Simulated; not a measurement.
**TiPd3: equation of state with r2SCAN**

TiPd3:

```xyz
4
Lattice="3.8200 0.0000 0.0000 0.0000 3.8200 0.0000 0.0000 0.0000 3.8200" Properties=species:S:1:pos:R:3 pbc="T T T"
Pd    1.9100    1.9100    0.0000
Pd    1.9100    0.0000    1.9100
Pd    0.0000    1.9100    1.9100
Ti    0.0000    0.0000    0.0000
```

| Property | Result |
| --- | --- |
| Program | unnamed code |
| Task | equation of state |
| Functional | r2SCAN |
| Potentials or basis | built-in PAW |
| Cutoff | 500 eV |
| Density cutoff | 2000 eV |
| k mesh | 7 × 7 × 7 |
| Occupations | fermi-dirac, width 0.05 eV |
| Spin | no spin polarisation |

```
Equilibrium volume : 14.75 Å³/atom (rough: see the caveat)
Bulk modulus       : 198 GPa (rough)
```

Energy against volume, from the lowest point:
```
volume (Å³/atom)  energy (meV/atom)
          13.100             144.75
          13.378              95.88
          13.657              58.41
          13.936              31.16
          14.214              12.95
          14.493               2.87
          14.772               0.00
```

All runs of the series together: 21 s on 2 threads of AMD EPYC 7R13 Processor (Zen 3), with other jobs on the host.

Caveat: the minimum lies near or beyond the end of the volumes run; the PAW data sets were made with another functional, which shifts forces and pressure a little.
